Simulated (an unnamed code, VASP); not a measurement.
## One calculation of Ga2AsP, two programs

```
As Ga P
1.0
     1.99097    1.14949    6.50171
    -1.99097    1.14949    6.50171
     0.00000   -2.29897    6.50171
As Ga P
1 2 1
Direct
  0.87507 0.87507 0.87507
  0.49751 0.49751 0.49751
  0.00244 0.00244 0.00244
  0.37498 0.37498 0.37498
```

Change from the starting cell: volume scaled by 1.04.

Alike in both runs: task single point; functional PBE; k mesh 8 × 8 × 8; occupations fermi-dirac, width 0.05 eV; no spin polarisation.

|  | VASP | unnamed code |
| --- | --- | --- |
| version | VASP 6.6.1 | unnamed code |
| potentials or method | VASP PAW PBE potentials, release 64 (As, Ga_d, P) | unnamed-code PAW |
| plane-wave cutoff (eV) | 520 | 420 |
| valence electrons in the cell | 36 | 46 |

VASP gave:

| Property | Result |
| --- | --- |
| gap on the k mesh at the Fermi level (eV) | 0.71 |
| least direct gap on the mesh (eV) | 0.71 |
| pressure (GPa) | -0.1 |
| rms of the force components (eV/Å) | 0.015 |

Problem. Estimate the unnamed code's values.

Solution. gap on the k mesh at the Fermi level (eV): 0.71; least direct gap on the mesh (eV): 0.71; pressure (GPa): -0.2; rms of the force components (eV/Å): 0.010.

Atom by atom the forces differ by 0.006 eV/Å (rms over components). With one functional, cell and mesh, what is left measures potentials, basis and numerics. The two sets of potentials don't hold the same shells in valence.

A k mesh can miss the band edges.

Cost of the runs:

- unnamed code: 5.8 s of wall time on 2 threads of an Arm Neoverse V2, started by `dft run input.yaml --threads 2 --pin off --max-ram 5120MiB --backend cpu --events-out ev --progress --plain --runs-dir out`.

Each time is that of a single run on a shared host, so it is rough. A run may also have computed things that aren't shown. The unnamed code was a development build. These times show the scale of the cost.
